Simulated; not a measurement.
A relaxation computed with an electronic-structure code, from input to last step.

```yaml
crystal:
  lattice:
    - [-1.8029314157, 9.3683064435, -5.7703876582]
    - [1.8029314157, -9.3683064435, -5.7703876582]
    - [-9.0146570783, -3.1227688145, 5.7703876582]
  atoms:
    - { symbol: Pb, position: [0.25, 0.625, 0.875], spin: 0.143 }
    - { symbol: Hf, position: [0.5023396489, 0.499190537, 0.0009118788] }
    - { symbol: Hf, position: [0.25, 0.3727232185, 0.6227232185] }
    - { symbol: Hf, position: [-0.0023396489, 0.750809463, 0.7490881212] }
    - { symbol: Hf, position: [0.5018304056, 0.2508837776, 0.74994179] }
    - { symbol: Hf, position: [0.75, 0.125, 0.875] }
    - { symbol: Hf, position: [-0.0018304056, 0.9991162224, 5.821e-05] }
    - { symbol: Hf, position: [0.5023396489, 0.7514277701, 0.2531491119] }
    - { symbol: Hf, position: [0.75, 0.625, 0.375] }
    - { symbol: Hf, position: [0.25, 0.125, 0.375] }
    - { symbol: Hf, position: [-0.0023396489, 0.4985722299, 0.4968508881] }
    - { symbol: Hf, position: [0.5018304056, 1.0018886156, 0.5009466279] }
    - { symbol: Hf, position: [0.75, 0.8756231505, 0.6256231505] }
    - { symbol: Hf, position: [0.75, 0.3743768495, 0.1243768495] }
    - { symbol: Hf, position: [0.25, 0.8772767815, 0.1272767815] }
    - { symbol: Hf, position: [-0.0018304056, 0.2481113844, 0.2490533721] }
    - { symbol: S, position: [0.5435176623, 0.2521932006, 0.5413244617] }
    - { symbol: S, position: [0.7936375452, 0.1271051934, 0.6671957399] }
    - { symbol: S, position: [0.5433697909, 0.0018936125, 0.2919864398] }
    - { symbol: S, position: [0.2922133896, 0.3751413542, 0.4147508199] }
    - { symbol: S, position: [0.794863883, 0.8772570005, 0.4188107604] }
    - { symbol: S, position: [0.042579278, 0.7510326883, 0.5415465898] }
    - { symbol: S, position: [0.292395379, 0.6233489371, 0.6545059987], spin: 0.143 }
    - { symbol: S, position: [0.7936375452, 0.3764418053, 0.9165323519] }
    - { symbol: S, position: [0.0425111632, 0.2506698152, 0.041841348] }
    - { symbol: S, position: [0.5573130575, 0.7559415023, 0.0513715552], spin: 0.143 }
    - { symbol: S, position: [0.2922133896, 0.1274625697, 0.1670720353] }
    - { symbol: S, position: [0.794863883, 0.6260531226, 0.1676068826] }
    - { symbol: S, position: [0.0421926633, 0.4999475763, 0.289696246] }
    - { symbol: S, position: [0.0421926633, 0.0024964173, 0.792245087] }
    - { symbol: S, position: [0.5433697909, 0.5013833512, 0.7914761785] }
    - { symbol: S, position: [0.292395379, 0.8878893803, 0.9190464419], spin: 0.143 }
    - { symbol: S, position: [0.9426869425, 0.4940584977, 0.6986284448], spin: 0.143 }
    - { symbol: S, position: [0.207604621, 0.3621106197, 0.8309535581], spin: 0.143 }
    - { symbol: S, position: [0.9566302091, 0.2481063875, 0.4580135602] }
    - { symbol: S, position: [0.705136117, 0.6239468774, 0.5823931174] }
    - { symbol: S, position: [0.2077866104, 0.1225374303, 0.5829279647] }
    - { symbol: S, position: [0.4574888368, 0.9993301848, 0.708158652] }
    - { symbol: S, position: [0.7063624548, 0.8735581947, 0.8334676481] }
    - { symbol: S, position: [0.207604621, 0.6266510629, 0.0954940013], spin: 0.143 }
    - { symbol: S, position: [0.457420722, 0.4989673117, 0.2084534102] }
    - { symbol: S, position: [0.9564823377, 0.9978067994, 0.2086755383] }
    - { symbol: S, position: [0.705136117, 0.3727429995, 0.3311892396] }
    - { symbol: S, position: [0.2077866104, 0.8748586458, 0.3352491801] }
    - { symbol: S, position: [0.4578073367, 0.7500524237, 0.460303754] }
    - { symbol: S, position: [0.4578073367, 0.2475035827, 0.957754913] }
    - { symbol: S, position: [0.9566302091, 0.7486166488, 0.9585238215] }
    - { symbol: S, position: [0.7063624548, 0.1228948066, 0.0828042601] }
  host:
    lattice:
      - [3.6058628313, 0.0, 0.0]
      - [-1.8029314157, 3.1227688145, 0.0]
      - [0.0, 0.0, 5.7703876582]
    atoms:
      - { symbol: Hf, position: [0.0, 0.0, 0.0] }
      - { symbol: S, position: [0.6666666667, 0.3333333333, 0.7476059817] }
      - { symbol: S, position: [0.3333333333, 0.6666666667, 0.2523940183] }
total_charge: 1
basis:
  ecutwfc: 420
  xc_grid: 2
kpoints:
  mp_grid: { grid: [2, 2, 2], shift: [0.5, 0.5, 0.5] }
hamiltonian:
  xc: pbe
  dispersion: d3bj
scf:
  occupations: { method: gaussian, width: 0.01 }
output:
  forces: true
  stress: false
  eigenvalues: true
  populations: true
  charged_corrections:
    defect_position: [0.25, 0.625, 0.875]
    epsilon: [[42.1487, 0.0, 0.0], [0.0, 42.1487, 0.0], [0.0, 0.0, 6.4742]]
  write_density: true
  write_potential: true
  elf: true
  volumetric_format: npy
magnetization:
  spin_polarized: true
relax:
  adjacent_minimum: "off"
  f_tol: 0.025
  max_steps: 45
```

```bash
dft run input.yaml --threads 4 --pin off --max-ram 10240MiB --backend cpu --events-out ev --progress --plain --runs-dir out
```

Theory: DFT PBE+D3(BJ), scalar-relativistic, plane waves, PAW.

The cell holds a point defect: Pb on a Hf site (a), charge +1.

Of 5 frames 4 are shown, positions in Å and forces in eV/Å; the SCF threshold varies from step to step. The mark taken_back stands on steps that the optimiser undid.

```xyz
48
Lattice="-1.8029 9.3683 -5.7704 1.8029 -9.3683 -5.7704 -9.0147 -3.1228 5.7704" Properties=species:S:1:pos:R:3:forces:R:3 pbc="T T T" step=1 free_energy_over_end_meV_per_atom=0.02
Pb   -7.2117   -6.2455    0.0000    0.0000    0.0000    0.0000
Hf   -0.0139    0.0267   -5.7740    0.0205   -0.0236    0.0026
Hf   -5.3924   -3.0943    0.0000   -0.0146   -0.0253    0.0000
Hf   -5.3949   -9.3950    0.0036   -0.0205    0.0236   -0.0026
Hf   -7.2129    0.0091   -0.0160   -0.0089    0.0065    0.0095
Hf   -9.0147    3.1228    0.0000    0.0000    0.0000    0.0000
Hf    1.8041   -9.3774   -5.7544    0.0089   -0.0065   -0.0095
Hf   -1.8330   -3.1241   -5.7740    0.0307   -0.0060    0.0026
Hf   -3.6059    0.0000   -5.7704    0.0000    0.0000    0.0000
Hf   -3.6059    0.0000    0.0000    0.0000    0.0000    0.0000
Hf   -3.5758   -6.2442    0.0036   -0.0307    0.0060   -0.0026
Hf   -3.6143   -6.2490   -5.7864   -0.0101    0.0045    0.0095
Hf   -5.4133   -3.1306   -5.7704   -0.0040   -0.0070    0.0000
Hf   -1.7984    3.1306   -5.7704    0.0040    0.0070    0.0000
Hf   -0.0164   -6.2740   -5.7704    0.0146    0.0253    0.0000
Hf   -1.7945   -3.1193    0.0160    0.0101   -0.0045   -0.0095
S    -5.4051    1.0388   -1.4679    0.0065   -0.0038   -0.0272
S    -7.2163    4.1608   -1.4631    0.0038    0.0007   -0.0229
S    -3.6084    4.1609   -1.4615    0.0035   -0.0014   -0.0244
S    -3.5893   -2.0721   -1.4576    0.0065    0.0034   -0.0221
S    -3.6269   -2.0797   -7.2321   -0.0056    0.0030   -0.0234
S    -3.6046   -8.3281   -1.4545    0.0030   -0.0017   -0.0248
S    -5.3035   -5.1443   -1.5074    0.0152    0.0056   -0.0173
S    -9.0144    1.0463   -1.4631    0.0013   -0.0037   -0.0229
S    -0.0019   -2.0808   -1.4503   -0.0029    0.0017   -0.0212
S    -0.1050   -2.0212   -7.2816   -0.0171    0.0099   -0.0208
S    -1.8031    1.0217   -1.4576    0.0003   -0.0074   -0.0221
S    -1.8153    1.0581   -7.2321   -0.0054    0.0033   -0.0234
S    -1.7862   -5.1930   -1.4567    0.0055    0.0035   -0.0213
S    -7.2134   -2.1021    4.3137   -0.0002   -0.0065   -0.0213
S    -7.2106   -2.0783   -1.4615    0.0029   -0.0024   -0.0244
S    -7.2113   -8.4487   -1.5074    0.0027   -0.0160   -0.0173
S    -7.1067    2.0212   -4.2592    0.0171   -0.0099    0.0208
S    -7.2122   -4.0423    1.5074   -0.0027    0.0160    0.0173
S    -5.4063    5.2074   -4.3089   -0.0035    0.0014    0.0244
S    -5.3965   -1.0581   -4.3087    0.0054   -0.0033    0.0234
S    -5.4086   -1.0217    1.4576   -0.0003    0.0074    0.0221
S    -5.4069   -7.2876   -4.3201    0.0029   -0.0017    0.0212
S    -7.2120   -4.1691   -4.3073   -0.0013    0.0037    0.0229
S    -0.1053   -4.2240   -4.2629   -0.0152   -0.0056    0.0173
S    -1.8042   -1.0402   -4.3159   -0.0030    0.0017    0.0248
S    -1.8066   -1.0388  -10.0729   -0.0065    0.0038    0.0272
S    -3.5848    2.0797   -4.3087    0.0056   -0.0030    0.0234
S    -1.8195   -7.2962   -4.3128   -0.0065   -0.0034    0.0221
S    -3.6226   -4.1753   -4.3137   -0.0055   -0.0035    0.0213
S    -9.0130   -1.0207    1.4567    0.0002    0.0065    0.0213
S    -9.0158   -1.0445   -4.3089   -0.0029    0.0024    0.0244
S    -1.7984    5.2075   -4.3073   -0.0038   -0.0007    0.0229
48
Lattice="-1.8029 9.3683 -5.7704 1.8029 -9.3683 -5.7704 -9.0147 -3.1228 5.7704" Properties=species:S:1:pos:R:3:forces:R:3 pbc="T T T" step=2 free_energy_over_end_meV_per_atom=0.02 taken_back
Pb   -7.2117   -6.2455    0.0000    0.0000    0.0000    0.0000
Hf   -0.0115    0.0250   -5.7733   -0.0059    0.0019   -0.0025
Hf   -5.3937   -3.0967    0.0000    0.0058    0.0100    0.0000
Hf   -5.3973   -9.3933    0.0029    0.0059   -0.0019    0.0025
Hf   -7.2137    0.0105   -0.0159    0.0055   -0.0082    0.0052
Hf   -9.0147    3.1228    0.0000    0.0000    0.0000    0.0000
Hf    1.8049   -9.3789   -5.7545   -0.0055    0.0082   -0.0052
Hf   -1.8303   -3.1253   -5.7733   -0.0046    0.0042   -0.0025
Hf   -3.6059    0.0000   -5.7704    0.0000    0.0000    0.0000
Hf   -3.6059    0.0000    0.0000    0.0000    0.0000    0.0000
Hf   -3.5785   -6.2430    0.0029    0.0046   -0.0042    0.0025
Hf   -3.6160   -6.2491   -5.7863    0.0098   -0.0007    0.0052
Hf   -5.4146   -3.1328   -5.7704    0.0106    0.0183    0.0000
Hf   -1.7971    3.1328   -5.7704   -0.0106   -0.0183    0.0000
Hf   -0.0150   -6.2716   -5.7704   -0.0058   -0.0100    0.0000
Hf   -1.7928   -3.1192    0.0159   -0.0098    0.0007   -0.0052
S    -5.4043    1.0383   -1.4725   -0.0029    0.0017    0.0264
S    -7.2164    4.1599   -1.4682   -0.0005   -0.0007    0.0305
S    -3.6084    4.1600   -1.4654    0.0050    0.0063    0.0264
S    -3.5888   -2.0726   -1.4600    0.0019    0.0029    0.0220
S    -3.6272   -2.0810   -7.2340   -0.0027    0.0027    0.0209
S    -3.6047   -8.3280   -1.4583   -0.0022    0.0013    0.0239
S    -5.3010   -5.1428   -1.5137   -0.0023   -0.0013    0.0312
S    -9.0137    1.0469   -1.4682    0.0003    0.0007    0.0305
S    -0.0015   -2.0810   -1.4550   -0.0013    0.0007    0.0312
S    -0.1091   -2.0189   -7.2872    0.0061   -0.0035    0.0308
S    -1.8024    1.0215   -1.4600   -0.0016   -0.0031    0.0220
S    -1.8144    1.0590   -7.2340   -0.0037    0.0010    0.0209
S    -1.7858   -5.1925   -1.4599    0.0040    0.0036    0.0241
S    -7.2136   -2.1028    4.3105   -0.0011   -0.0053    0.0241
S    -7.2097   -2.0778   -1.4654   -0.0030   -0.0075    0.0264
S    -7.2113   -8.4517   -1.5137    0.0000    0.0027    0.0312
S    -7.1027    2.0189   -4.2536   -0.0061    0.0035   -0.0308
S    -7.2121   -4.0394    1.5137    0.0000   -0.0027   -0.0312
S    -5.4063    5.2084   -4.3050   -0.0050   -0.0063   -0.0264
S    -5.3974   -1.0590   -4.3068    0.0037   -0.0010   -0.0209
S    -5.4093   -1.0215    1.4600    0.0016    0.0031   -0.0220
S    -5.4073   -7.2873   -4.3154    0.0013   -0.0007   -0.0312
S    -7.2127   -4.1697   -4.3022   -0.0003   -0.0007   -0.0305
S    -0.1078   -4.2255   -4.2566    0.0023    0.0013   -0.0312
S    -1.8041   -1.0403   -4.3120    0.0022   -0.0013   -0.0239
S    -1.8075   -1.0383  -10.0683    0.0029   -0.0017   -0.0264
S    -3.5845    2.0810   -4.3068    0.0027   -0.0027   -0.0209
S    -1.8200   -7.2957   -4.3104   -0.0019   -0.0029   -0.0220
S    -3.6230   -4.1758   -4.3105   -0.0040   -0.0036   -0.0241
S    -9.0128   -1.0200    1.4599    0.0011    0.0053   -0.0241
S    -9.0166   -1.0450   -4.3050    0.0030    0.0075   -0.0264
S    -1.7982    5.2084   -4.3022    0.0005    0.0007   -0.0305
48
Lattice="-1.8029 9.3683 -5.7704 1.8029 -9.3683 -5.7704 -9.0147 -3.1228 5.7704" Properties=species:S:1:pos:R:3:forces:R:3 pbc="T T T" step=4 free_energy_over_end_meV_per_atom=0.02 taken_back
Pb   -7.2117   -6.2455    0.0000    0.0000    0.0000    0.0000
Hf   -0.0115    0.0250   -5.7733   -0.0057    0.0017   -0.0025
Hf   -5.3937   -3.0967    0.0000    0.0057    0.0098    0.0000
Hf   -5.3973   -9.3933    0.0029    0.0057   -0.0017    0.0025
Hf   -7.2137    0.0106   -0.0159    0.0055   -0.0081    0.0052
Hf   -9.0147    3.1228    0.0000    0.0000    0.0000    0.0000
Hf    1.8049   -9.3789   -5.7545   -0.0055    0.0081   -0.0052
Hf   -1.8304   -3.1253   -5.7733   -0.0043    0.0041   -0.0025
Hf   -3.6059    0.0000   -5.7704    0.0000    0.0000    0.0000
Hf   -3.6059    0.0000    0.0000    0.0000    0.0000    0.0000
Hf   -3.5784   -6.2430    0.0029    0.0043   -0.0041    0.0025
Hf   -3.6160   -6.2491   -5.7863    0.0098   -0.0007    0.0052
Hf   -5.4146   -3.1328   -5.7704    0.0105    0.0182    0.0000
Hf   -1.7971    3.1328   -5.7704   -0.0105   -0.0182    0.0000
Hf   -0.0151   -6.2716   -5.7704   -0.0057   -0.0098    0.0000
Hf   -1.7928   -3.1192    0.0159   -0.0098    0.0007   -0.0052
S    -5.4043    1.0383   -1.4725   -0.0029    0.0017    0.0264
S    -7.2164    4.1599   -1.4682   -0.0005   -0.0007    0.0304
S    -3.6084    4.1599   -1.4654    0.0050    0.0063    0.0264
S    -3.5887   -2.0726   -1.4600    0.0018    0.0029    0.0221
S    -3.6273   -2.0810   -7.2340   -0.0027    0.0026    0.0210
S    -3.6047   -8.3281   -1.4584   -0.0023    0.0013    0.0239
S    -5.3009   -5.1428   -1.5137   -0.0025   -0.0014    0.0310
S    -9.0137    1.0469   -1.4682    0.0004    0.0008    0.0304
S    -0.0015   -2.0810   -1.4550   -0.0012    0.0007    0.0312
S    -0.1091   -2.0189   -7.2871    0.0063   -0.0036    0.0306
S    -1.8024    1.0214   -1.4600   -0.0016   -0.0030    0.0221
S    -1.8144    1.0590   -7.2340   -0.0035    0.0010    0.0210
S    -1.7857   -5.1925   -1.4599    0.0039    0.0035    0.0241
S    -7.2136   -2.1028    4.3105   -0.0011   -0.0052    0.0241
S    -7.2097   -2.0778   -1.4654   -0.0030   -0.0075    0.0264
S    -7.2113   -8.4517   -1.5137   -0.0001    0.0029    0.0310
S    -7.1026    2.0189   -4.2536   -0.0063    0.0036   -0.0306
S    -7.2121   -4.0394    1.5137    0.0001   -0.0029   -0.0310
S    -5.4063    5.2084   -4.3050   -0.0050   -0.0063   -0.0264
S    -5.3973   -1.0590   -4.3068    0.0035   -0.0010   -0.0210
S    -5.4093   -1.0214    1.4600    0.0016    0.0030   -0.0221
S    -5.4073   -7.2873   -4.3154    0.0012   -0.0007   -0.0312
S    -7.2127   -4.1697   -4.3022   -0.0004   -0.0008   -0.0304
S    -0.1079   -4.2255   -4.2567    0.0025    0.0014   -0.0310
S    -1.8041   -1.0402   -4.3120    0.0023   -0.0013   -0.0239
S    -1.8075   -1.0383  -10.0683    0.0029   -0.0017   -0.0264
S    -3.5845    2.0810   -4.3068    0.0027   -0.0026   -0.0210
S    -1.8201   -7.2958   -4.3104   -0.0018   -0.0029   -0.0221
S    -3.6231   -4.1758   -4.3105   -0.0039   -0.0035   -0.0241
S    -9.0128   -1.0200    1.4599    0.0011    0.0052   -0.0241
S    -9.0166   -1.0450   -4.3050    0.0030    0.0075   -0.0264
S    -1.7982    5.2084   -4.3022    0.0005    0.0007   -0.0304
48
Lattice="-1.8029 9.3683 -5.7704 1.8029 -9.3683 -5.7704 -9.0147 -3.1228 5.7704" Properties=species:S:1:pos:R:3:forces:R:3 pbc="T T T" step=5 free_energy_over_end_meV_per_atom=0.00
Pb   -7.2117   -6.2455    0.0000    0.0000    0.0000    0.0000
Hf   -0.0129    0.0256   -5.7738    0.0062   -0.0072    0.0002
Hf   -5.3930   -3.0954    0.0000   -0.0032   -0.0055    0.0000
Hf   -5.3959   -9.3939    0.0034   -0.0062    0.0072   -0.0002
Hf   -7.2132    0.0093   -0.0156   -0.0025    0.0016    0.0047
Hf   -9.0147    3.1228    0.0000    0.0000    0.0000    0.0000
Hf    1.8044   -9.3776   -5.7548    0.0025   -0.0016   -0.0047
Hf   -1.8316   -3.1244   -5.7738    0.0093   -0.0018    0.0002
Hf   -3.6059    0.0000   -5.7704    0.0000    0.0000    0.0000
Hf   -3.6059    0.0000    0.0000    0.0000    0.0000    0.0000
Hf   -3.5772   -6.2439    0.0034   -0.0093    0.0018   -0.0002
Hf   -3.6147   -6.2489   -5.7859   -0.0026    0.0013    0.0047
Hf   -5.4135   -3.1309   -5.7704    0.0009    0.0015    0.0000
Hf   -1.7983    3.1309   -5.7704   -0.0009   -0.0015    0.0000
Hf   -0.0158   -6.2729   -5.7704    0.0032    0.0055    0.0000
Hf   -1.7941   -3.1194    0.0156    0.0026   -0.0013   -0.0047
S    -5.4047    1.0386   -1.4698    0.0013   -0.0008   -0.0025
S    -7.2159    4.1607   -1.4648    0.0004   -0.0015   -0.0018
S    -3.6080    4.1608   -1.4633    0.0018    0.0003   -0.0015
S    -3.5890   -2.0719   -1.4590    0.0020    0.0006   -0.0007
S    -3.6270   -2.0798   -7.2334   -0.0033    0.0006   -0.0009
S    -3.6045   -8.3282   -1.4565   -0.0005    0.0003   -0.0013
S    -5.3018   -5.1435   -1.5098    0.0033    0.0006   -0.0008
S    -9.0142    1.0461   -1.4648    0.0015    0.0004   -0.0018
S    -0.0020   -2.0807   -1.4522   -0.0002    0.0001   -0.0006
S    -0.1071   -2.0200   -7.2841   -0.0039    0.0022   -0.0002
S    -1.8031    1.0214   -1.4590    0.0005   -0.0020   -0.0007
S    -1.8153    1.0582   -7.2334   -0.0021    0.0025   -0.0009
S    -1.7859   -5.1929   -1.4582    0.0023    0.0022   -0.0008
S    -7.2133   -2.1024    4.3122   -0.0007   -0.0031   -0.0008
S    -7.2103   -2.0785   -1.4633    0.0006   -0.0017   -0.0015
S    -7.2112   -8.4506   -1.5098    0.0011   -0.0031   -0.0008
S    -7.1046    2.0200   -4.2567    0.0039   -0.0022    0.0002
S    -7.2123   -4.0405    1.5098   -0.0011    0.0031    0.0008
S    -5.4066    5.2075   -4.3071   -0.0018   -0.0003    0.0015
S    -5.3964   -1.0582   -4.3074    0.0021   -0.0025    0.0009
S    -5.4087   -1.0214    1.4590   -0.0005    0.0020    0.0007
S    -5.4068   -7.2876   -4.3182    0.0002   -0.0001    0.0006
S    -7.2122   -4.1688   -4.3056   -0.0015   -0.0004    0.0018
S    -0.1070   -4.2248   -4.2606   -0.0033   -0.0006    0.0008
S    -1.8043   -1.0401   -4.3139    0.0005   -0.0003    0.0013
S    -1.8070   -1.0386  -10.0710   -0.0013    0.0008    0.0025
S    -3.5847    2.0798   -4.3074    0.0033   -0.0006    0.0009
S    -1.8198   -7.2964   -4.3114   -0.0020   -0.0006    0.0007
S    -3.6229   -4.1754   -4.3122   -0.0023   -0.0022    0.0008
S    -9.0131   -1.0204    1.4582    0.0007    0.0031    0.0008
S    -9.0161   -1.0442   -4.3071   -0.0006    0.0017    0.0015
S    -1.7987    5.2076   -4.3056   -0.0004    0.0015    0.0018
```

Time: 4.8 min on 4 threads of Intel(R) Xeon(R) 6975P-C (Granite Rapids), on a shared host, peak memory 6.9 GiB.

Spin-orbit coupling is left out, which matters for the bands of heavy elements.